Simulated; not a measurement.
Te2W:

```
CELL_PARAMETERS angstrom
3.49600 0.00000 0.00000
0.00000 6.28200 0.00000
0.00000 0.00000 14.07000
ATOMIC_POSITIONS crystal
W 0.00000 0.90050 0.50000
W 0.50000 0.09950 0.00000
W 0.50000 0.54140 0.51490
W 0.00000 0.45860 0.01490
Te 0.50000 0.80020 0.36000
Te 0.00000 0.19980 0.86000
Te 0.00000 0.85170 0.11070
Te 0.50000 0.14830 0.61070
Te 0.50000 0.35590 0.15510
Te 0.00000 0.64410 0.65510
Te 0.00000 0.29410 0.40350
Te 0.50000 0.70590 0.90350
```

Base run:

| Property | Result |
| --- | --- |
| Program | unnamed code |
| Functional | PBEsol |
| Potentials or basis | built-in PAW |
| Cutoff | 420 eV (not typed: the program's choice for these potentials) |
| k mesh | 8 × 5 × 2 |
| Occupations | fermi-dirac, width 0.05 eV |
| Spin | no spin polarisation |
| Hubbard terms | W d U = 3.5 eV |

Its results: pressure -1.3 GPa; largest force 0.371 eV/Å.

**Question.** After a change of settings the same cell gave: pressure -3.3 GPa; largest force 0.484 eV/Å. Which change was it?
A. functional from PBEsol to RPBE; hubbard terms from W d U = 3.5 eV to none; hubbard projectors from ortho-atomic (the default) to none
B. functional from PBEsol to LDA
C. functional from PBEsol to exchange-only PBE; hubbard terms from W d U = 3.5 eV to none; hubbard projectors from ortho-atomic (the default) to none

**Answer.** B.

LDA binds more tightly than PBEsol, so the same cell stands under less pressure.

Caveats: U without spin polarisation on a metal has little footing; the PAW data sets come from PBE, with cores solved anew for the run's functional, which leaves a small shift of forces and pressure; the U is typed as a test and isn't derived for this compound; this functional lacks dispersion, which binds the layers, so the pressure and a relaxed spacing across them are unreliable (some runs).

Runs at the PBE level aren't shown here.

Time and hardware: 4 timed runs behind this (inputs of 12 atoms) took 2.4 to 4.7 min of wall time each, on 2 threads of AMD EPYC 7B13 (Zen 3) or AMD EPYC 9B14 (Zen 4). Among them: PBEsol+U band structure, 2.7 min; RPBE band structure, 3.1 min; LDA+U band structure, 4.7 min. Launch command: `dft run input.yaml --threads 2 --pin off --max-ram 5120MiB --backend cpu --events-out ev --progress --plain --runs-dir out`. Each time covers all that its run computed. The hosts were shared, so the times are rough. The program was a development build.
